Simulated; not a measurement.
## Relaxing Cr7C3

Method: DFT PBE, scalar-relativistic, plane waves, PAW. Cutoff 420 eV, Γ-centred k mesh, Gaussian smearing, no spin polarisation in the final step.

The start is a database structure of Cr7C3, space group Pnma (No. 62).

```yaml
crystal:
  lattice:
    - [4.47519, 0.00000, 0.00000]
    - [0.00000, 6.90377, 0.00000]
    - [0.00000, 0.00000, 11.94368]
  atoms:
    - { symbol: Cr, position: [0.05615, 0.06496, 0.81133] }
    - { symbol: Cr, position: [0.55615, 0.43504, 0.68867] }
    - { symbol: Cr, position: [0.94385, 0.56496, 0.18867] }
    - { symbol: Cr, position: [0.44385, 0.93504, 0.31133] }
    - { symbol: Cr, position: [0.94385, 0.93504, 0.18867] }
    - { symbol: Cr, position: [0.44385, 0.56496, 0.31133] }
    - { symbol: Cr, position: [0.05615, 0.43504, 0.81133] }
    - { symbol: Cr, position: [0.55615, 0.06496, 0.68867] }
    - { symbol: Cr, position: [0.25117, 0.06643, 0.02041] }
    - { symbol: Cr, position: [0.75117, 0.43357, 0.47959] }
    - { symbol: Cr, position: [0.74883, 0.56643, 0.97959] }
    - { symbol: Cr, position: [0.24883, 0.93357, 0.52041] }
    - { symbol: Cr, position: [0.74883, 0.93357, 0.97959] }
    - { symbol: Cr, position: [0.24883, 0.56643, 0.52041] }
    - { symbol: Cr, position: [0.25117, 0.43357, 0.02041] }
    - { symbol: Cr, position: [0.75117, 0.06643, 0.47959] }
    - { symbol: Cr, position: [0.23883, 0.75000, 0.91700] }
    - { symbol: Cr, position: [0.73883, 0.75000, 0.58300] }
    - { symbol: Cr, position: [0.76117, 0.25000, 0.08300] }
    - { symbol: Cr, position: [0.26117, 0.25000, 0.41700] }
    - { symbol: Cr, position: [0.25771, 0.75000, 0.70405] }
    - { symbol: Cr, position: [0.75771, 0.75000, 0.79595] }
    - { symbol: Cr, position: [0.74229, 0.25000, 0.29595] }
    - { symbol: Cr, position: [0.24229, 0.25000, 0.20405] }
    - { symbol: Cr, position: [0.44461, 0.75000, 0.12680] }
    - { symbol: Cr, position: [0.94461, 0.75000, 0.37320] }
    - { symbol: Cr, position: [0.55539, 0.25000, 0.87320] }
    - { symbol: Cr, position: [0.05539, 0.25000, 0.62680] }
    - { symbol: C, position: [0.53403, 0.03347, 0.15532] }
    - { symbol: C, position: [0.03403, 0.46653, 0.34468] }
    - { symbol: C, position: [0.46597, 0.53347, 0.84468] }
    - { symbol: C, position: [0.96597, 0.96653, 0.65532] }
    - { symbol: C, position: [0.46597, 0.96653, 0.84468] }
    - { symbol: C, position: [0.96597, 0.53347, 0.65532] }
    - { symbol: C, position: [0.53403, 0.46653, 0.15532] }
    - { symbol: C, position: [0.03403, 0.03347, 0.34468] }
    - { symbol: C, position: [0.03531, 0.75000, 0.06385] }
    - { symbol: C, position: [0.53531, 0.75000, 0.43615] }
    - { symbol: C, position: [0.96469, 0.25000, 0.93615] }
    - { symbol: C, position: [0.46469, 0.25000, 0.56385] }
```

Steps on the 4×4×2 mesh (40 atoms). 3 of 4 steps are shown, and the free energy counts from the last. Trial steps that were taken back and renewals of the plane-wave basis can be among the rows.

```json
{"step": "1", "ΔF (meV/atom)": "2.5", "V (Å³/atom)": "9.23", "P (GPa)": "5.02", "largest force component (eV/Å)": "0.117"}
{"step": "2", "ΔF (meV/atom)": "0.5", "V (Å³/atom)": "9.33", "P (GPa)": "1.51", "largest force component (eV/Å)": "0.064"}
{"step": "4", "ΔF (meV/atom)": "0.0", "V (Å³/atom)": "9.37", "P (GPa)": "0.03", "largest force component (eV/Å)": "0.024"}
```

A final relaxation ran on a 8×6×4 mesh. The relaxed crystal, Pnma (No. 62):

```cif
data_structure
_symmetry_space_group_name_H-M 'Pnma'
_symmetry_Int_Tables_number 62
_cell_length_a 4.5037
_cell_length_b 6.8999
_cell_length_c 12.0706
_cell_angle_alpha 90.000
_cell_angle_beta 90.000
_cell_angle_gamma 90.000
_cell_volume 375.09
loop_
_atom_site_label
_atom_site_type_symbol
_atom_site_symmetry_multiplicity
_atom_site_Wyckoff_symbol
_atom_site_fract_x
_atom_site_fract_y
_atom_site_fract_z
_atom_site_occupancy
Cr1 Cr 8 d 0.06518 0.06587 0.81274 1
Cr2 Cr 8 d 0.24781 0.06656 0.02438 1
Cr3 Cr 4 c 0.25281 0.75000 0.91756 1
Cr4 Cr 4 c 0.26836 0.75000 0.70610 1
Cr5 Cr 4 c 0.44198 0.75000 0.12647 1
C1 C 8 d 0.52619 0.03465 0.15878 1
C2 C 4 c 0.03496 0.75000 0.06132 1
```

- Volume per atom: 9.38 Å³
- Density: 7.08 g/cm³
- Energy over the elements: -0.11 eV/atom
- Gap on the 8×6×4 mesh: 0 eV (a metal)

Formation energies are uncorrected and refer to the elements' standard structures at the same level.

The final run used a 8×6×4 mesh on its 40-atom cell and 0.10 eV smearing. For metals, differences of a few meV/atom aren't resolved.

Symmetry constrained the relaxation, so the result can be a saddle point.

Cost: 3 runs of about 96 core-minutes in all, on Intel Xeon 6975P-C (Granite Rapids) (shared hosts).